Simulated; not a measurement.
Level of theory: DFT PBE, scalar-relativistic, plane waves, PAW. Settings: cutoff 420 eV, Γ-centred meshes spaced at most about 0.3 Å⁻¹, and about 0.25 Å⁻¹ or finer for metals (2π included), Gaussian smearing. No spin polarisation.

These are static total energies at zero pressure.

Two relaxed structures of Ta₂Ni:

A.

```
CELL_PARAMETERS angstrom
-3.11536 3.11536 2.43305
3.11536 -3.11536 2.43305
3.11536 3.11536 -2.43305
ATOMIC_POSITIONS crystal
Ta 0.65874 0.15874 0.81747
Ta 0.15874 0.34126 0.50000
Ta 0.34126 0.84126 0.18253
Ta 0.84126 0.65874 0.50000
Ni 0.25000 0.25000 0.00000
Ni 0.75000 0.75000 0.00000
```

B.

```
CELL_PARAMETERS angstrom
2.80030 0.00000 0.00000
0.00000 2.80030 0.00000
0.00000 0.00000 6.37087
ATOMIC_POSITIONS crystal
Ta 0.00000 0.00000 0.78388
Ta 0.00000 0.00000 0.21612
Ni 0.50000 0.50000 0.50000
```

Task: Which is lower in energy, and by how much?

Result: A is lower, by 0.59 eV/atom. A has space group I4/mcm (No. 140), 15.7 Å³/atom and no gap on its mesh; B has space group P4/mmm (No. 123), 16.7 Å³/atom and no gap. Counting all near atoms (those within 1.25 times the shortest distance at each site), A has Ta 11, Ni 10 and B has Ta 9, Ni 12. The denser one is the lower, and pressure would at first widen the difference. Origin: A, reached from a cell as deposited in COD, among other starts; B, invented. Shaken at random and relaxed again, A came back.

These runs have no spin–orbit coupling, which can matter for Ta. A magnetic state wasn't ruled out in cells without spin, among them I4/mcm. Cells without such a test can be saddle points.
